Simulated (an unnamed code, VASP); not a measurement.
# Two plane-wave programs on SiGe

The input INCAR:

```
  PREC = Accurate
  ENCUT = 520
  EDIFF = 1E-6
  ISMEAR = 0
  SIGMA = 0.05
  LREAL = F
  LASPH = T
  NELM = 100
  ALGO = Fast
  ISIF = 2
  LWAVE = F
  LCHARG = F
  GGA = PE
  NBANDS = 16
```

File KPOINTS:

```
regular mesh
0
Gamma
  12 12 12
```

The input POSCAR:

```
SiGe
1.0
    0.0554292432      2.6812787813      2.6812787813
    2.7367080245      0.0000000000      2.7367080245
    2.7367080245      2.7367080245      0.0000000000
Si Ge
1 1
Direct
   -0.0312479606      0.0104159869      0.0104159869
    0.7812479606      0.7395840131      0.7395840131
```

Input for the unnamed code:

```yaml
crystal:
  lattice:
    - [0.0554292432, 2.6812787813, 2.6812787813]
    - [2.7367080245, 0.0, 2.7367080245]
    - [2.7367080245, 2.7367080245, 0.0]
  atoms:
    - { symbol: Si, position: [-0.0312479606, 0.0104159869, 0.0104159869] }
    - { symbol: Ge, position: [0.7812479606, 0.7395840131, 0.7395840131] }
basis:
  ecutwfc: 420
kpoints:
  mp_grid: { grid: [12, 12, 12] }
hamiltonian:
  xc: pbe
scf:
  occupations: { method: gaussian, width: 0.05 }
output:
  forces: true
  stress: true
  eigenvalues: true
  write_density: true
  write_potential: true
  elf: true
  volumetric_format: npy
```

Alike in both runs: task single point; functional PBE; k mesh 12 × 12 × 12; occupations gaussian, width 0.05 eV; no spin polarisation.

|  | VASP | unnamed code |
| --- | --- | --- |
| version | VASP 6.6.1 | unnamed code |
| potentials or method | VASP PAW PBE potentials, release 64 (Si, Ge_d) | scalar-relativistic, plane waves, PAW |
| plane-wave cutoff (eV) | 520 | 420 |
| valence electrons in the cell | 18 | 18 |

VASP gave:

- gap on the k mesh at the Fermi level (eV): none
- pressure (GPa): 9.0
- largest component of the traceless stress (GPa): 2.64
- rms of the force components (eV/Å): 0.943

Task: What did the unnamed code give for the same quantities?

Result: gap on the k mesh at the Fermi level (eV): none; pressure (GPa): 9.2; largest component of the traceless stress (GPa): 2.68; rms of the force components (eV/Å): 0.944.

Atom by atom the forces differ by 0.002 eV/Å (rms over components). A gap of «none» marks a metal or a gap that the smearing closes. With one functional, cell and mesh, what is left measures potentials, basis and numerics.

Caveats: forces of over 1 eV/Å show positions far from the minimum, so gaps and moduli don't describe the material at rest.

Run times:

|  | unnamed code | VASP |
| --- | --- | --- |
| wall time | 21 s | not given |
| run on | 1 thread | 1 core |
| processor | not recorded | Intel Xeon 6975P-C (Granite Rapids) |
| launch command | `dft run input.yaml --threads 1 --pin off --max-ram 1331MiB --backend cpu --events-out ev --progress --plain --runs-dir out` | `mpirun -np 1 vasp_std > vasp.out` |

Each time is that of a single run on a host shared with other jobs, which can slow it. A run may also have computed things that aren't shown. The unnamed code was a development build. These times show the scale of the cost.
